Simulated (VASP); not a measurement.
TlCl: single point with PBE0+TS

TlCl:

```xyz
2
Lattice="3.8340 0.0000 0.0000 0.0000 3.8340 0.0000 0.0000 0.0000 3.8340" Properties=species:S:1:pos:R:3 pbc="T T T"
Tl    0.0000    0.0000    0.0000
Cl    1.9170    1.9170    1.9170
```

| Property | Result |
| --- | --- |
| Program | VASP 6.6.1 |
| Task | single point |
| Functional | PBE0 |
| Dispersion | TS |
| Potentials or basis | VASP PAW PBE potentials, release 64 (Tl_d, Cl) |
| Cutoff | 520 eV |
| k mesh | 4 × 4 × 4 |
| Occupations | fermi-dirac, width 0.02 eV |
| Spin | no spin polarisation |
| Grid for exact exchange (PRECFOCK) | Normal |
| Exchange at q = 0 | default |
| Further INCAR settings | ALGO = Normal; EDIFF = 1.00e-07 |

* Pressure: 0.7 GPa
* Band gap on the k mesh: 3.53 eV, direct
* Hirshfeld charges: Tl +0.29; Cl -0.29 e
* Dispersion energy per atom: -0.233 eV

Levels at points of the mesh, in eV from the valence-band top:
```
           k point  band 8  band 9  band 10  band 11  band 12  band 13
(0.00, 0.00, 0.00)   -1.93   -1.93    -1.93     9.47     9.47     9.73
(0.50, 0.00, 0.00)   -1.47   -1.47     0.00     3.53     8.33     8.33
(0.50, 0.50, 0.00)   -3.49   -3.42    -1.42     6.55     6.55    10.13
(0.50, 0.50, 0.50)   -2.49   -2.49    -2.04     4.01     4.01     4.01
```

It took 7.4 min on 1 thread of Intel(R) Xeon(R) Platinum 8488C (Sapphire Rapids), with other jobs on the host, peak memory 0.18 GiB.

Caveat: the PAW data sets were made with another functional, which shifts forces and pressure a little; spin-orbit coupling is left out, which as a rule narrows the gap of such compounds by several tenths of an eV. A k mesh can miss the band edges.
